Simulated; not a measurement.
The system is CaMn2P2.

```
Mn Ca P
1.0
     3.79455    0.00000    0.00000
    -1.89728    3.28618    0.00000
     0.00000    0.00000    6.78174
Mn Ca P
2 1 2
Cartesian
  1.8973 1.0954 2.5998
  0.0000 2.1908 4.1820
  0.0000 0.0000 0.0000
  0.0000 2.1908 1.9124
  1.8973 1.0954 4.8693
```

The cell is a database's computed one.

```yaml
Program: an electronic-structure code
Task: relaxation of cell and atoms
Functional: revPBE
Potentials_or_basis: built-in PAW
Cutoff: "420 eV (not typed: the program's choice for these potentials)"
k_mesh: 8 × 8 × 4
Occupations: fermi-dirac, width 0.05 eV
Spin: collinear spin, ferromagnetic start
Starting_moments: "[4.0, 4.0, 0.0, 0.0, 0.0] μB"
```

At the start: volume 16.91 Å³/atom.

**Question.** Where does the relaxation end?

**Answer.** It ends after 5 steps and the volume is 17.34 Å³/atom (+2.5 %); space group P-3m1 (No. 164, to 0.05 Å); moment 4.27 μB per cell.

The path:
```tsv
step	energy change (eV)	largest force (eV/Å)	volume (Å³)
1	0.0000	0.0974	84.57
2	-0.0089	0.1672	86.28
3	-0.0133	0.0260	86.65
4	-0.0134	0.0025	86.69
5	-0.0138	0.0026	86.69
```

Final structure:
```
Mn Ca P
1.0
     3.82952    0.00000    0.00000
    -1.91476    3.31646    0.00000
     0.00000    0.00000    6.82592
Mn Ca P
2 1 2
Direct
  0.66667 0.33333 0.38359
  0.33333 0.66667 0.61641
  0.00000 0.00000 0.00000
  0.33333 0.66667 0.28175
  0.66667 0.33333 0.71825
```

Caveat: the plane-wave basis is chosen anew once the cell has moved, so the energies of steps on either side of that aren't comparable; only a ferromagnetic start was run, and an antiferromagnetic order may lie lower in energy; the PAW data sets come from PBE, with cores solved anew for the run's functional, which leaves a small shift of forces and pressure.

Timing: the revPBE cell relaxation behind this (5 atoms in its input) took 80 s on 2 threads of Intel Xeon at 2.5 GHz (Skylake/Cascade Lake), with a peak memory of 0.52 GiB. Command: `dft run input.yaml --threads 2 --pin off --max-ram 5632MiB --backend cpu --events-out ev --progress --plain --runs-dir out`. The host was shared with other jobs. The program was a development build.
